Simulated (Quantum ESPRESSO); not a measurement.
The system is GdMg.

```
CELL_PARAMETERS angstrom
3.82400 0.00000 0.00000
0.00000 3.82400 0.00000
0.00000 0.00000 3.82400
ATOMIC_POSITIONS crystal
Gd 0.00000 0.00000 0.00000
Mg 0.50000 0.50000 0.50000
```

* Program: Quantum ESPRESSO 7.5
* Task: single point
* Functional: PBE
* Potentials or basis: SSSP 1.3 efficiency PBE
* Cutoff: 748 eV
* Density cutoff: 5987 eV
* k mesh: 7 × 7 × 7
* Occupations: fermi-dirac, width 0.05 eV
* Spin: collinear spin, ferromagnetic start
* Starting moments: [7.0, 0.0] μB

On this cell: pressure 0.2 GPa; largest force zero by symmetry; net moment 7.56 μB per cell; site moments Gd +7.20; Mg +0.03 μB; band gap on the k mesh none (metal or under the smearing width).

The same run follows on a disturbed copy (atoms moved at random, drawn with an rms of 0.05 Å):

```
Gd Mg
1.0
     3.82400    0.00000    0.00000
     0.00000    3.82400    0.00000
     0.00000    0.00000    3.82400
Gd Mg
1 1
Cartesian
  0.0476 0.0157 -0.0021
  1.9329 1.8830 1.9359
```

Problem. What changes?

Solution. The energy (extrapolated to zero smearing) moves by +2.8 meV/atom; pressure 0.2 GPa; largest force 0.195 eV/Å; net moment 7.56 μB per cell; site moments Gd +7.19; Mg +0.03 μB; band gap on the k mesh none (metal or under the smearing width).

Forces on the atoms (eV/Å):
```
Gd  -0.089 -0.149  0.087
Mg   0.089  0.149 -0.087
```

Caveats: spin-orbit coupling is left out, which moves the levels of the heavy elements; without U or exact exchange the f levels are misplaced, which can shift volumes.

Time and hardware: of two timed runs behind this (PBE single point; inputs of 2 atoms), the shorter took 3.1 min of wall time and the longer 6.4 min, on one thread of Arm Neoverse V2. Launch command of the longer: `OMP_NUM_THREADS=1 pw.x -in pw.in > pw.out`. The hosts were shared with other jobs, which can slow a run.
